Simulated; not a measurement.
**CuCl under changes of volume**

One of the cells (21.250 Å³/atom); the others are scaled copies at fixed shape and fractional positions:

```
CELL_PARAMETERS angstrom
3.91000 0.00000 0.00000
-1.95500 3.38616 0.00000
0.00000 0.00000 6.42000
ATOMIC_POSITIONS crystal
Cu 0.66667 0.33333 0.50000
Cu 0.33333 0.66667 0.00000
Cl 0.66667 0.33333 0.88500
Cl 0.33333 0.66667 0.38500
```

* Program: an electronic-structure code
* Functional: PBEsol
* Potentials or basis: built-in PAW
* Cutoff: 420 eV (not typed: the program's choice for these potentials)
* k mesh: 8 × 8 × 4
* Occupations: fermi-dirac, width 0.05 eV
* Spin: no spin polarisation

| volume (Å³/atom) | energy over the lowest point (meV/atom) | pressure (GPa) | gap on the mesh (eV) | largest force (eV/Å) |
| --- | --- | --- | --- | --- |
| 19.975 | 0.00 | -3.7 | 0.43 | 0.080 |
| 20.400 | 11.05 | -4.6 | 0.40 | 0.060 |
| 20.825 | 24.15 | -5.3 | 0.37 | 0.042 |
| 21.250 | ? | ? | ? | ? |
| 21.675 | 55.44 | -6.4 | 0.31 | 0.010 |
| 22.100 | 73.16 | -6.9 | 0.29 | 0.004 |
| 22.525 | 92.02 | -7.3 | 0.26 | 0.017 |

Question: What does the run at 21.250 Å³/atom give?

Answer: Energy over the lowest point 39.02 meV/atom; pressure -5.9 GPa; gap on the mesh 0.34 eV; largest force 0.025 eV/Å.

Worked out: A Birch-Murnaghan fit of order 3 (a polynomial in V^(-2/3)) to the other rows has no minimum within the range. It gives 39.03 meV/atom at 21.250 Å³/atom, against the run's 39.02, and -dE/dV = -5.9 GPa, against -5.9. A straight line through the other rows of the gap, of slope -1.41 eV per unit of ln V (its deformation potential), gives 0.34 eV, against the run's 0.34.

Energies are extrapolated to zero smearing.

Caveats: the PAW data sets come from PBE, with cores solved anew for the run's functional, which leaves a small shift of forces and pressure.

Run times: 7 timed runs behind this (PBEsol single point; inputs of 4 atoms) took 5 to 7 s of wall time each (median 6.1 s), on one thread of Intel Xeon at 2.3 GHz. Launch command: `dft run input.yaml --threads 1 --pin off --max-ram 3584MiB --backend cpu --events-out ev --progress --plain --runs-dir out`. The hosts were shared, and the program was a development build.
